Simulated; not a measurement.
The system is EuGe3Pt.

```
CELL_PARAMETERS angstrom
-2.23165 2.23165 5.03125
2.23165 -2.23165 5.03125
2.23165 2.23165 -5.03125
ATOMIC_POSITIONS crystal
Pt 0.64751 0.64751 0.00000
Eu 0.00000 0.00000 0.00000
Ge 0.25688 0.75688 0.50000
Ge 0.75688 0.25688 0.50000
Ge 0.40450 0.40450 0.00000
```

| Quantity | Value |
| --- | --- |
| Program | unnamed code |
| Task | relaxation of cell and atoms |
| Functional | RPBE |
| Potentials or basis | built-in PAW |
| Cutoff | 420 eV (not typed: the program's choice for these potentials) |
| k mesh | 8 × 8 × 8 |
| Occupations | fermi-dirac, width 0.05 eV |
| Spin | collinear spin, ferromagnetic start |
| Starting moments | [0.0, 7.0, 0.0, 0.0, 0.0] μB |

At the start: volume 20.05 Å³/atom.

Question: How do energy, volume and symmetry change on relaxing?

Answer: It ends after 5 steps and the volume is 21.16 Å³/atom (+5.6 %); space group I4mm (No. 107, to 0.05 Å); moment 6.79 μB per cell.

Step by step:
```tsv
step	energy change (eV)	largest force (eV/Å)	volume (Å³)
1	0.0000	0.1945	100.23
2	-0.0767	0.0726	107.06
3	-0.0815	0.0122	105.95
4	-0.0817	0.0038	105.80
5	-0.0837	0.0036	105.80
```

Final structure:
```cif
data_structure
_symmetry_space_group_name_H-M 'P 1'
_symmetry_Int_Tables_number 1
_cell_length_a 6.0302
_cell_length_b 6.0302
_cell_length_c 6.0302
_cell_angle_alpha 135.611
_cell_angle_beta 135.611
_cell_angle_gamma 64.582
_cell_volume 105.80
loop_
_atom_site_label
_atom_site_type_symbol
_atom_site_fract_x
_atom_site_fract_y
_atom_site_fract_z
_atom_site_occupancy
Pt1 Pt 0.64804 0.64804 0.00000 1
Eu1 Eu 0.99860 0.99860 0.00000 1
Ge1 Ge 0.25736 0.75736 0.50000 1
Ge2 Ge 0.75736 0.25736 0.50000 1
Ge3 Ge 0.40441 0.40441 0.00000 1
```

Caveat: the plane-wave basis is chosen anew once the cell has moved, so the energies of steps on either side of that aren't comparable; without U or exact exchange the f levels are misplaced, which can close gaps and shift moments and volumes; the PAW data sets come from PBE, with cores solved anew for the run's functional, which leaves a small shift of forces and pressure.

The RPBE cell relaxation behind this (5 atoms in its input) took 3.4 min on 2 threads of Intel Xeon Platinum 8175M (Skylake/Cascade Lake), with a peak memory of 0.86 GiB. Launch command: `dft run input.yaml --threads 2 --pin off --max-ram 5632MiB --backend cpu --events-out ev --progress --plain --runs-dir out`. The host was shared with other jobs. The program was a development build.
